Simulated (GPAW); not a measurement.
TaRu:

```
CELL_PARAMETERS angstrom
3.18700 0.00000 0.00000
0.00000 3.18700 0.00000
0.00000 0.00000 3.18700
ATOMIC_POSITIONS crystal
Ta 0.50000 0.50000 0.50000
Ru 0.00000 0.00000 0.00000
```

- Program: GPAW 26.7.0
- Task: relaxation of cell and atoms
- Functional: PBEsol
- Dispersion: D3(BJ)
- Potentials or basis: PAW data sets generated in the run's folder for this functional
- Cutoff: 600 eV
- Basis: pw
- k mesh: 8 × 8 × 8
- Occupations: fermi-dirac, width 0.05 eV
- Spin: no spin polarisation

At the start: pressure -17.0 GPa; volume 16.19 Å³/atom.

Problem. Where does the relaxation end?

Solution. Over 4 steps the energy falls by 60.0 meV/atom and the volume is 15.11 Å³/atom (-6.6 %); space group Pm-3m (No. 221, to 0.05 Å).

The path:
```
step  energy change (eV)  largest force (eV/Å)  pressure (GPa)  volume (Å³)
   1              0.0000                0.0000          -16.98        32.37
   2             -0.0937                0.0000           -8.52        31.20
   3             -0.1197                0.0000            0.75        30.15
   4             -0.1200                0.0000           -0.02        30.23
```

Final structure:
```cif
data_structure
_symmetry_space_group_name_H-M 'P 1'
_symmetry_Int_Tables_number 1
_cell_length_a 3.1151
_cell_length_b 3.1151
_cell_length_c 3.1151
_cell_angle_alpha 90.000
_cell_angle_beta 90.000
_cell_angle_gamma 90.000
_cell_volume 30.23
loop_
_atom_site_label
_atom_site_type_symbol
_atom_site_fract_x
_atom_site_fract_y
_atom_site_fract_z
_atom_site_occupancy
Ta1 Ta 0.50000 0.50000 0.50000 1
Ru1 Ru 0.00000 0.00000 0.00000 1
```

Caveat: the real-space grid changes only in steps as the cell moves; pairwise dispersion overbinds metals, which lowers pressure and volume.

Run time: the PBEsol+D3(BJ) cell relaxation behind this (2 atoms in its input) took 38 s (wall time) on one thread of AMD EPYC 9R45 (Zen 5). The host was shared, so the time is rough.
